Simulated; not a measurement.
Runs of the program on EuMn2As2. It takes space group P-3m1 (No. 164, trigonal). Conventional cell: a = 4.287 Å, b = 4.287 Å, c = 7.225 Å, α = 90.00°, β = 90.00°, γ = 120.00°. Eu (site symmetry -3m) is surrounded by 6 As at 3.11 Å. As (site symmetry 3m) has 4 Mn at 2.60 to 2.62 Å as nearest neighbours. Mn (site symmetry 3m) has 4 As at 2.60 to 2.62 Å as nearest neighbours.

| spin | k mesh | gap on the mesh (eV) | pressure (GPa) | moment (μB) | largest force (eV/Å) |
| --- | --- | --- | --- | --- | --- |
| off | 7 × 7 × 4 | none | -17.4 | - | (a) |
| non-collinear, random start | 5 × 5 × 3 | none | -4.2 | 6.76 | 0.59 |
| collinear, random start | 7 × 7 × 4 | none | -4.2 | 6.93 | 0.60 |
| collinear, ferrimagnetic start | 7 × 7 × 4 | none | -4.2 | 6.93 | 0.60 |
| collinear, antiferromagnetic start | 7 × 7 × 4 | none | -4.2 | 6.93 | 0.60 |

Alike in all rows: task single point; level PBE; potentials or basis built-in PAW; cell as given; cutoff (eV) 420; smearing fermi-dirac 0.05 eV.

**Question.** Fill in the values left out.

**Answer.** (a) 1.57.

Caveats: without U or exact exchange the f levels are misplaced, which can close gaps and shift moments and volumes; spin-orbit coupling is left out, which moves the levels of the heavy elements (some runs); forces of over 1 eV/Å show positions far from the minimum, so gaps and moduli don't describe the material at rest (some runs); the starting moments weren't kept (some runs).

A k mesh can miss the band edges, and the runs leave out spin-orbit coupling on As, Eu.

A gap of «none» marks a metal or a gap under the smearing width.

Cost: 5 timed runs behind this (PBE single point; inputs of 5 atoms) took 34 s to 6.1 min of wall time each (median 38 s), on 2 threads of Arm Neoverse V2. Launch command: `dft run input.yaml --threads 2 --pin off --max-ram 5632MiB --backend cpu --events-out ev --progress --plain --runs-dir out`. The hosts were shared with other jobs. The program was a development build.
